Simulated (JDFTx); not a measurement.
## AsP: equation of state with PBE

Crystal: AsP.

```
CELL_PARAMETERS angstrom
1.84263 1.06384 3.32627
-1.84263 1.06384 3.32627
0.00000 -2.12769 3.32627
ATOMIC_POSITIONS crystal
As 0.77252 0.77252 0.77252
P 0.22748 0.22748 0.22748
```

The cell comes from a database or a generator and needn't be the stable form of this composition.

| Property | Result |
| --- | --- |
| Program | JDFTx 1.7.0 (patched build) |
| Task | equation of state |
| Functional | PBE |
| Potentials or basis | PseudoDojo-SR-PBE-0.5-standard |
| Cutoff | 1143 eV |
| Density cutoff | 9143 eV |
| k mesh | 9 × 9 × 9 |
| Occupations | fermi-dirac, width 0.05 eV |
| Spin | no spin polarisation |
| Bands | 16 |
| Density cutoff over wavefunction cutoff | 8 |
| Max SCF steps | 100 |
| SCF threshold on the energy | 1e-09 Ha |
| Solver of the electrons | scf |

```yaml
Equilibrium_volume: 19.49 Å³/atom
Bulk_modulus_at_fixed_shape_and_positions: 78 GPa
Pressure_derivative_of_the_bulk_modulus: 4.1
```

Energy against volume, from the lowest point:
| volume (Å³/atom) | energy (meV/atom) |
| --- | --- |
| 18.388 | 16.66 |
| 18.779 | 6.64 |
| 19.170 | 1.24 |
| 19.561 | 0.00 |
| 19.952 | 2.52 |
| 20.344 | 8.45 |
| 20.735 | 17.46 |

Caveat: the cell was scaled at fixed shape and fractional positions, which overstates the stiffness of a crystal with free parameters, most of all of layers and chains.
